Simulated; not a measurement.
# Ru: pulling the crystal apart

This session takes Ru and sets out to open the crystal across a (0 0 1) plane.

Computed with an electronic-structure code (DFT PBEsol, scalar-relativistic, plane waves, PAW, unless a step's input says otherwise).

3 further runs of the same task are left out: 1 that didn't finish, 2 set aside as unsound or not needed.

### Step 1. The starting structure

Symmetry: P6_3/mmc, No. 194, hexagonal system. The conventional cell has a = 2.690 Å, b = 2.690 Å, c = 4.252 Å, α = 90.00°, β = 90.00°, γ = 120.00°. Ru (site symmetry -6m2) is surrounded by 12 Ru at 2.63 to 2.69 Å.

Coordinates:

```xyz
6
Lattice="-2.6895 0.0000 0.0000 -1.3448 -2.3292 0.0000 0.0000 0.0000 12.7558" Properties=species:S:1:pos:R:3 pbc="T T T"
Ru   -1.3448   -0.7764    1.0630
Ru   -1.3448   -0.7764    5.3149
Ru   -1.3448   -0.7764    9.5668
Ru   -2.6895   -1.5528    3.1889
Ru   -2.6895   -1.5528    7.4409
Ru   -2.6895   -1.5528   11.6928
```

It is built from the cell relaxed beforehand with the same method (13.32 Å³/atom).

### Step 2. Zero of the scan

Contents of input.yaml:

```yaml
crystal:
  lattice:
    - [-2.6895239996, 0.0, 0.0]
    - [-1.3447619998, -2.3291961078, 0.0]
    - [0.0, 0.0, 12.7557628472]
  atoms:
    - { symbol: Ru, position: [0.3333333333, 0.3333333333, 0.0833333333] }
    - { symbol: Ru, position: [0.3333333333, 0.3333333333, 0.4166666667] }
    - { symbol: Ru, position: [0.3333333333, 0.3333333333, 0.75] }
    - { symbol: Ru, position: [0.6666666667, 0.6666666667, 0.25] }
    - { symbol: Ru, position: [0.6666666667, 0.6666666667, 0.5833333333] }
    - { symbol: Ru, position: [0.6666666667, 0.6666666667, 0.9166666667] }
basis:
  ecutwfc: 420
kpoints:
  mp_grid: { grid: [25, 25, 5] }
hamiltonian:
  xc: pbesol
scf:
  occupations: { method: gaussian, width: 0.15 }
output:
  forces: true
  stress: true
  eigenvalues: true
```

Run with:

```bash
$ dft run input.yaml --threads 2 --pin off --max-ram 5120MiB --backend cpu --events-out ev --progress --plain --runs-dir out
```

Output, cut to the lines that bear on the results:

```text
Warning: RAYON_NUM_THREADS=2 ignored (pool sized by the plan → 2); use --threads N
[...]
Pseudopotentials: kind: paw
Pseudopotential: Ru, paw, valence charge 16, recommended cutoff 420 eV (normal), Ru.paw
Functional definition: PBEsol
[...]
Crystal: 6 atoms, lattice volume = 79.908 Å³
Basis set: ecut = 420 eV, 1597 PW (Γ), exchange–correlation on 36×36×180 points (8 copies of the dense FFT grid, shifted against one another)
Bands: 58, of which v1, the nominal top of the filled ones, is band 48 counted from 1 (47 counted from 0)
Symmetry: 72 space group operations
Space group: P63/mmc (ITA 194), of the structure as read, at distance tolerance 4.3e-5 Å
k-points: 195 of 3125
[...]
SCF iter   1: F=—  HF=-34899.064088 eV  |F-HF|=—  |Δ(HF+E_count)|=         —  Δρ=1.09e-2  dr2=5.97e-2  ethr=1.77e-3  ⟨swp⟩=5.2  Hψ=36837  notcnv=0
[...]
SCF iter   6: F=-34899.052325 eV  HF=-34899.052325 eV  |F-HF|=5.95e-9  |Δ(HF+E_count)|=   1.34e-7  Δρ=5.87e-6  dr2=2.02e-8  ethr=1.04e-10  ⟨swp⟩=6.6  Hψ=39155  notcnv=0
[...]
SCF converged after 6 iterations
Free energy (F): -34899.052325 eV
[...]
E sigma→0 (E₀):  -34899.025079 eV
Entropy (-TS):   -0.054491 eV (-9.082 meV/atom)
Fermi energy:    23.939950 eV
[...]
--- Forces (eV/Å), atoms counted from 1 ---
  atom   1  Ru    -0.00000000     0.00000000     0.00000000
  atom   2  Ru    -0.00000000     0.00000000    -0.00000000
  atom   3  Ru    -0.00000000     0.00000000     0.00000000
  atom   4  Ru    -0.00000000    -0.00000000    -0.00000000
  atom   5  Ru     0.00000000    -0.00000000    -0.00000000
  atom   6  Ru     0.00000000    -0.00000000     0.00000000
[...]
--- Stress (GPa, compression-positive) ---
        0.337181       0.000000       0.000000
       -0.000000       0.337181      -0.000000
        0.000000       0.000000      -0.438471
  P = ⅓ Tr σ = 0.0786 GPa (0.786 kbar)
--- Band table (eV; the first three rows and the last of 195) ---
[...]
```

Wall time 21 s (2 threads of Arm Neoverse V2, shared host); peak memory 0.79 GiB.

The cell is repeated 3 times, 6 atoms in all. Reference values: F = -34899.0523 eV; pressure 0.08 GPa; largest force 0.000 eV/Å; gap on the mesh none (metal).

### Step 3. Next: pulling the crystal apart

The cut lies on the cell's a–b face, a (0 0 1) plane of area 6.26 Å², between layers 2.13 Å apart (Ru below, Ru above); the cell is 12.8 Å thick. Vector c is lengthened by d along the normal with the atoms' Cartesian places fixed: one unrelaxed cut per cell.

### Step 4. Point d = 1.00 Å

Contents of input.yaml:

```yaml
crystal:
  lattice:
    - [-2.6895239996, 0.0, 0.0]
    - [-1.3447619998, -2.3291961078, 0.0]
    - [0.0, 0.0, 13.7557628472]
  atoms:
    - { symbol: Ru, position: [0.3333333333, 0.3333333333, 0.8500433844] }
    - { symbol: Ru, position: [0.3333333333, 0.3333333333, 0.231841254] }
    - { symbol: Ru, position: [0.3333333333, 0.3333333333, 0.5409423192] }
    - { symbol: Ru, position: [0.6666666667, 0.6666666667, 0.0772907214] }
    - { symbol: Ru, position: [0.6666666667, 0.6666666667, 0.3863917866] }
    - { symbol: Ru, position: [0.6666666667, 0.6666666667, 0.6954928518] }
basis:
  ecutwfc: 420
kpoints:
  mp_grid: { grid: [25, 25, 5] }
hamiltonian:
  xc: pbesol
scf:
  occupations: { method: gaussian, width: 0.15 }
output:
  forces: true
  stress: true
  eigenvalues: true
```

Run with:

```bash
$ dft run input.yaml --threads 2 --pin off --max-ram 5120MiB --backend cpu --events-out ev --progress --plain --runs-dir out
```

Output, cut to the lines that bear on the results:

```text
Warning: RAYON_NUM_THREADS=2 ignored (pool sized by the plan → 2); use --threads N
[...]
[... 3 set-up lines as earlier in the session ...]
[...]
Crystal: 6 atoms, lattice volume = 86.172 Å³
Basis set: ecut = 420 eV, 1695 PW (Γ), exchange–correlation on 36×36×192 points (8 copies of the dense FFT grid, shifted against one another)
Bands: 58, of which v1, the nominal top of the filled ones, is band 48 counted from 1 (47 counted from 0)
Symmetry: 12 space group operations
Space group: P-3m1 (ITA 164), of the structure as read, at distance tolerance 4.4e-5 Å
k-points: 299 of 3125
[...]
SCF iter   1: F=—  HF=-34897.860581 eV  |F-HF|=—  |Δ(HF+E_count)|=         —  Δρ=2.97e-2  dr2=9.96e0  ethr=1.77e-3  ⟨swp⟩=5.0  Hψ=56041  notcnv=0
[...]
SCF iter   9: F=-34897.688311 eV  HF=-34897.688311 eV  |F-HF|=3.91e-9  |Δ(HF+E_count)|=   1.11e-8  Δρ=1.32e-6  dr2=4.64e-9  ethr=1.04e-10  ⟨swp⟩=7.8  Hψ=59864  notcnv=0
[...]
SCF converged after 9 iterations
Free energy (F): -34897.688311 eV
[...]
E sigma→0 (E₀):  -34897.658065 eV
Entropy (-TS):   -0.060492 eV (-10.082 meV/atom)
Fermi energy:    21.888415 eV
[...]
--- Forces (eV/Å), atoms counted from 1 ---
  atom   1  Ru     0.00000000     0.00000000     0.34812646
  atom   2  Ru    -0.00000000     0.00000000    -0.85371429
  atom   3  Ru     0.00000000     0.00000000     0.37751194
  atom   4  Ru    -0.00000000    -0.00000000    -0.34812646
  atom   5  Ru    -0.00000000    -0.00000000    -0.37751194
  atom   6  Ru     0.00000000    -0.00000000     0.85371429
[...]
--- Stress (GPa, compression-positive) ---
       -5.036897       0.000000      -0.000000
        0.000000      -5.036897       0.000000
       -0.000000      -0.000000     -15.551256
  P = ⅓ Tr σ = -8.5417 GPa (-85.417 kbar)
--- Band table (eV; the first three rows and the last of 299) ---
[...]
```

Run time: 40 s. Hardware: 2 threads of Arm Neoverse V2, shared host; peak memory 1.1 GiB.

### Step 5. Point d = 3.00 Å

Contents of input.yaml:

```yaml
crystal:
  lattice:
    - [-2.6895239996, 0.0, 0.0]
    - [-1.3447619998, -2.3291961078, 0.0]
    - [0.0, 0.0, 15.7557628472]
  atoms:
    - { symbol: Ru, position: [0.3333333333, 0.3333333333, 0.7421408484] }
    - { symbol: Ru, position: [0.3333333333, 0.3333333333, 0.2024118628] }
    - { symbol: Ru, position: [0.3333333333, 0.3333333333, 0.4722763556] }
    - { symbol: Ru, position: [0.6666666667, 0.6666666667, 0.0674796164] }
    - { symbol: Ru, position: [0.6666666667, 0.6666666667, 0.3373441092] }
    - { symbol: Ru, position: [0.6666666667, 0.6666666667, 0.607208602] }
basis:
  ecutwfc: 420
kpoints:
  mp_grid: { grid: [25, 25, 5] }
hamiltonian:
  xc: pbesol
scf:
  occupations: { method: gaussian, width: 0.15 }
output:
  forces: true
  stress: true
  eigenvalues: true
  write_density: true
  write_potential: true
  elf: true
  volumetric_format: npy
```

Run with:

```bash
$ dft run input.yaml --threads 2 --pin off --max-ram 5120MiB --backend cpu --events-out ev --progress --plain --runs-dir out
```

Output, cut to the lines that bear on the results:

```text
[...]
SCF converged after 9 iterations
Free energy (F): -34896.664945 eV
[...]
E sigma→0 (E₀):  -34896.629217 eV
Entropy (-TS):   -0.071456 eV (-11.909 meV/atom)
Fermi energy:    18.481338 eV
[...]
--- Forces (eV/Å), atoms counted from 1 ---
  atom   1  Ru     0.00000000    -0.00000000    -0.80282459
  atom   2  Ru    -0.00000000     0.00000000    -0.77912881
  atom   3  Ru    -0.00000000     0.00000000     0.26695511
  atom   4  Ru    -0.00000000     0.00000000     0.80282459
  atom   5  Ru     0.00000000    -0.00000000    -0.26695511
  atom   6  Ru     0.00000000    -0.00000000     0.77912881
[...]
--- Stress (GPa, compression-positive) ---
       -6.268751       0.000000       0.000000
        0.000000      -6.268751       0.000000
        0.000000       0.000000      -6.851761
  P = ⅓ Tr σ = -6.4631 GPa (-64.631 kbar)
--- Band table (eV; the first three rows and the last of 299) ---
[...]
```

It took 73 s on 2 threads of Arm Neoverse V2, shared host; peak memory 1.2 GiB.

Density in a lattice plane of the grid's cell (edges 2.69 and 15.76 Å, at 0.333 of the third edge), which holds Ru.

Ten even steps from ' ' (0.01 e/Å³) to '@' (9.93 e/Å³):
```
            
            
            
            
..**@@**..  
  ..--..    
            
..      ..::
            
  ==##==    
  ++%%++    
            
        ....
            
  ..::..    
..**@@##..  
    ..      
            
        ....
            
```
Columns run along the first of these edges and rows up along the second, over one cell in 6 and 20 even steps from the bottom left corner. Atoms in the plane (fractional): Ru at (0.33, 0.74), Ru at (0.33, 0.20), Ru at (0.33, 0.47).

ELF in the same plane.

Values, 12 rows by 6 columns:
```
0.03 0.03 0.03 0.03 0.03 0.03
0.17 0.11 0.09 0.11 0.17 0.25
0.36 0.63 0.32 0.66 0.37 0.30
0.28 0.31 0.27 0.31 0.28 0.22
0.28 0.26 0.31 0.26 0.30 0.37
0.27 0.61 0.63 0.63 0.29 0.29
0.27 0.28 0.35 0.28 0.27 0.30
0.35 0.24 0.29 0.24 0.37 0.49
0.25 0.38 0.51 0.38 0.25 0.31
0.23 0.54 0.65 0.55 0.25 0.28
0.31 0.25 0.31 0.25 0.33 0.43
0.20 0.29 0.36 0.29 0.20 0.18
```
Columns run along the first of these edges and rows up along the second, over one cell in 6 and 12 even steps from the bottom left corner. Atoms in the plane (fractional): Ru at (0.33, 0.74), Ru at (0.33, 0.20), Ru at (0.33, 0.47).

Both are smooth fields of the valence electrons: close to the nuclei they are not physical.

### Step 6. At d = 0.50 Å

Contents of input.yaml:

```yaml
crystal:
  lattice:
    - [-2.6895239996, 0.0, 0.0]
    - [-1.3447619998, -2.3291961078, 0.0]
    - [0.0, 0.0, 13.2557628472]
  atoms:
    - { symbol: Ru, position: [0.3333333333, 0.3333333333, 0.882106548] }
    - { symbol: Ru, position: [0.3333333333, 0.3333333333, 0.2405861771] }
    - { symbol: Ru, position: [0.3333333333, 0.3333333333, 0.5613463625] }
    - { symbol: Ru, position: [0.6666666667, 0.6666666667, 0.0802060844] }
    - { symbol: Ru, position: [0.6666666667, 0.6666666667, 0.4009662698] }
    - { symbol: Ru, position: [0.6666666667, 0.6666666667, 0.7217264553] }
basis:
  ecutwfc: 420
kpoints:
  mp_grid: { grid: [25, 25, 5] }
hamiltonian:
  xc: pbesol
scf:
  occupations: { method: gaussian, width: 0.15 }
output:
  forces: true
  stress: true
  eigenvalues: true
```

Run with:

```bash
$ dft run input.yaml --threads 2 --pin off --max-ram 5120MiB --backend cpu --events-out ev --progress --plain --runs-dir out
```

Output, cut to the lines that bear on the results:

```text
Warning: RAYON_NUM_THREADS=2 ignored (pool sized by the plan → 2); use --threads N
[...]
[... 3 set-up lines as earlier in the session ...]
[...]
Crystal: 6 atoms, lattice volume = 83.040 Å³
Basis set: ecut = 420 eV, 1671 PW (Γ), exchange–correlation on 36×36×180 points (8 copies of the dense FFT grid, shifted against one another)
Bands: 58, of which v1, the nominal top of the filled ones, is band 48 counted from 1 (47 counted from 0)
[... 2 set-up lines as earlier in the session ...]
k-points: 299 of 3125
[...]
SCF iter   1: F=—  HF=-34898.566873 eV  |F-HF|=—  |Δ(HF+E_count)|=         —  Δρ=2.47e-2  dr2=6.01e0  ethr=1.77e-3  ⟨swp⟩=5.0  Hψ=54541  notcnv=0
[...]
SCF iter   8: F=-34898.455893 eV  HF=-34898.455893 eV  |F-HF|=3.40e-8  |Δ(HF+E_count)|=   3.48e-8  Δρ=3.05e-6  dr2=3.76e-8  ethr=1.04e-10  ⟨swp⟩=7.4  Hψ=59788  notcnv=0
[...]
SCF converged after 8 iterations
Free energy (F): -34898.455893 eV
[...]
E sigma→0 (E₀):  -34898.427157 eV
Entropy (-TS):   -0.057472 eV (-9.579 meV/atom)
Fermi energy:    22.870428 eV
[...]
--- Forces (eV/Å), atoms counted from 1 ---
  atom   1  Ru     0.00000000     0.00000000     0.90765399
  atom   2  Ru    -0.00000000     0.00000000    -0.61308066
  atom   3  Ru     0.00000000     0.00000000     0.33142307
  atom   4  Ru    -0.00000000    -0.00000000    -0.90765399
  atom   5  Ru    -0.00000000    -0.00000000    -0.33142307
  atom   6  Ru     0.00000000    -0.00000000     0.61308066
[...]
--- Stress (GPa, compression-positive) ---
       -3.792869       0.000000      -0.000000
       -0.000000      -3.792869       0.000000
       -0.000000       0.000000     -14.630026
  P = ⅓ Tr σ = -7.4053 GPa (-74.053 kbar)
--- Band table (eV; the first three rows and the last of 299) ---
[...]
```

It took 36 s on 2 threads of Arm Neoverse V2, shared host; peak memory 1.1 GiB.

### Step 7. Changed: ecutrho_ratio 4, lower_state_search off

Edit input.yaml of step 6 so:

```diff
@@ -14,2 +14,3 @@
   ecutwfc: 420
+  ecutrho_ratio: 4
 kpoints:
@@ -20,5 +21,6 @@
   occupations: { method: gaussian, width: 0.15 }
+  lower_state_search: "off"
 output:
   forces: true
+  eigenvalues: true
   stress: true
-  eigenvalues: true
```

Run with:

```bash
$ dft run input.yaml --threads 2 --pin off --max-ram 5120MiB --backend cpu --events-out ev --progress --plain --runs-dir out
```

Output, cut to the lines that bear on the results:

```text
Warning: RAYON_NUM_THREADS=2 ignored (pool sized by the plan → 2); use --threads N
[...]
[... 3 set-up lines as earlier in the session ...]
[...]
Crystal: 6 atoms, lattice volume = 83.040 Å³
Basis set: ecut = 420 eV, 1671 PW (Γ), exchange–correlation on 36×36×180 points (8 copies of the dense FFT grid, shifted against one another)
Bands: 58, of which v1, the nominal top of the filled ones, is band 48 counted from 1 (47 counted from 0)
[... 2 set-up lines as earlier in the session ...]
k-points: 299 of 3125
[...]
SCF iter   1: F=—  HF=-34898.566873 eV  |F-HF|=—  |Δ(HF+E_count)|=         —  Δρ=2.47e-2  dr2=6.01e0  ethr=1.77e-3  ⟨swp⟩=5.0  Hψ=54541  notcnv=0
[...]
SCF iter   8: F=-34898.455893 eV  HF=-34898.455893 eV  |F-HF|=3.40e-8  |Δ(HF+E_count)|=   3.48e-8  Δρ=3.05e-6  dr2=3.76e-8  ethr=1.04e-10  ⟨swp⟩=7.4  Hψ=59788  notcnv=0
[...]
SCF converged after 8 iterations
Free energy (F): -34898.455893 eV
[...]
E sigma→0 (E₀):  -34898.427157 eV
Entropy (-TS):   -0.057472 eV (-9.579 meV/atom)
Fermi energy:    22.870428 eV
[...]
--- Forces (eV/Å), atoms counted from 1 ---
  atom   1  Ru     0.00000000     0.00000000     0.90765399
  atom   2  Ru    -0.00000000     0.00000000    -0.61308066
  atom   3  Ru     0.00000000     0.00000000     0.33142307
  atom   4  Ru    -0.00000000    -0.00000000    -0.90765399
  atom   5  Ru    -0.00000000    -0.00000000    -0.33142307
  atom   6  Ru     0.00000000    -0.00000000     0.61308066
[...]
--- Stress (GPa, compression-positive) ---
       -3.792869       0.000000      -0.000000
       -0.000000      -3.792869       0.000000
       -0.000000       0.000000     -14.630026
  P = ⅓ Tr σ = -7.4053 GPa (-74.053 kbar)
--- Band table (eV; the first three rows and the last of 299) ---
[...]
```

Run time: 34 s. Hardware: 2 threads of Arm Neoverse V2, shared host; peak memory 1.1 GiB.

| run | ending | energy change | pressure (GPa) | gap (eV) | force (eV/Å) | cycles | time |
| --- | --- | --- | --- | --- | --- | --- | --- |
| step 6 | converged | 0 | -7.4 | 0.00 | 0.91 | 8 | 36 s |
| variant | converged | 0.0 meV/atom | -7.4 | 0.00 | 0.91 | 8 | 34 s |

The changed input (search for lower states) leaves the energy the same to the digits printed.

### Step 8. At d = 2.00 Å

Contents of input.yaml:

```yaml
crystal:
  lattice:
    - [-2.6895239996, 0.0, 0.0]
    - [-1.3447619998, -2.3291961078, 0.0]
    - [0.0, 0.0, 14.7557628472]
  atoms:
    - { symbol: Ru, position: [0.3333333333, 0.3333333333, 0.7924358318] }
    - { symbol: Ru, position: [0.3333333333, 0.3333333333, 0.2161293415] }
    - { symbol: Ru, position: [0.3333333333, 0.3333333333, 0.5042825867] }
    - { symbol: Ru, position: [0.6666666667, 0.6666666667, 0.0720527189] }
    - { symbol: Ru, position: [0.6666666667, 0.6666666667, 0.3602059641] }
    - { symbol: Ru, position: [0.6666666667, 0.6666666667, 0.6483592092] }
basis:
  ecutwfc: 420
kpoints:
  mp_grid: { grid: [25, 25, 5] }
hamiltonian:
  xc: pbesol
scf:
  occupations: { method: gaussian, width: 0.15 }
output:
  forces: true
  stress: true
  eigenvalues: true
```

Run with:

```bash
$ dft run input.yaml --threads 2 --pin off --max-ram 5120MiB --backend cpu --events-out ev --progress --plain --runs-dir out
```

Output, cut to the lines that bear on the results:

```text
Warning: RAYON_NUM_THREADS=2 ignored (pool sized by the plan → 2); use --threads N
[...]
[... 3 set-up lines as earlier in the session ...]
[...]
Crystal: 6 atoms, lattice volume = 92.436 Å³
Basis set: ecut = 420 eV, 1855 PW (Γ), exchange–correlation on 36×36×200 points (8 copies of the dense FFT grid, shifted against one another)
Bands: 58, of which v1, the nominal top of the filled ones, is band 48 counted from 1 (47 counted from 0)
[... 1 set-up line as earlier in the session ...]
Space group: P-3m1 (ITA 164), of the structure as read, at distance tolerance 4.5e-5 Å
k-points: 299 of 3125
[...]
SCF iter   1: F=—  HF=-34897.006701 eV  |F-HF|=—  |Δ(HF+E_count)|=         —  Δρ=2.61e-2  dr2=7.95e0  ethr=1.77e-3  ⟨swp⟩=5.3  Hψ=58030  notcnv=0
[...]
SCF iter   9: F=-34896.866592 eV  HF=-34896.866592 eV  |F-HF|=3.72e-9  |Δ(HF+E_count)|=  1.02e-10  Δρ=3.73e-6  dr2=5.39e-9  ethr=1.04e-10  ⟨swp⟩=9.0  Hψ=69496  notcnv=0
[...]
SCF converged after 9 iterations
Free energy (F): -34896.866592 eV
[...]
E sigma→0 (E₀):  -34896.831464 eV
Entropy (-TS):   -0.070255 eV (-11.709 meV/atom)
Fermi energy:    20.078476 eV
[...]
--- Forces (eV/Å), atoms counted from 1 ---
  atom   1  Ru    -0.00000000    -0.00000000    -0.54288573
  atom   2  Ru    -0.00000000     0.00000000    -0.85233369
  atom   3  Ru     0.00000000     0.00000000     0.27367862
  atom   4  Ru     0.00000000     0.00000000     0.54288573
  atom   5  Ru    -0.00000000    -0.00000000    -0.27367862
  atom   6  Ru     0.00000000    -0.00000000     0.85233369
[...]
--- Stress (GPa, compression-positive) ---
       -6.109804       0.000000      -0.000000
        0.000000      -6.109804      -0.000000
       -0.000000      -0.000000      -9.788534
  P = ⅓ Tr σ = -7.3360 GPa (-73.360 kbar)
--- Band table (eV; the first three rows and the last of 299) ---
[...]
```

It took 47 s on 2 threads of Arm Neoverse V2, shared host; peak memory 1.1 GiB.

### Step 9. Results of the scan

Collected from the runs (energy zero: the undisturbed cell):

| d (Å) | energy (J/m²) | traction (GPa) |
| --- | --- | --- |
| 0.00 | 0.00 | 0.4 |
| 0.50 | 1.53 | 42.2 |
| 1.00 | 3.49 | 34.0 |
| 2.00 | 5.59 | 10.2 |
| 3.00 | 6.11 | 2.0 |

### Step 10. Outcome

| quantity | value |
| --- | --- |
| energy at d = 3.00 Å | 6.11 J/m² |
| largest traction sampled | 42.2 GPa at d = 0.50 Å |
| step 7, run with ecutrho_ratio 4, lower_state_search off (against step 6) | 0.0 meV/atom |

At the widest gap sampled, 3.00 Å, the traction is still 2.0 GPa, so 6.11 J/m² is not yet the full work of separation. The traction peaks at 42.2 GPa near 0.50 Å, an estimate of the ideal strength of rigid blocks on this coarse sampling.
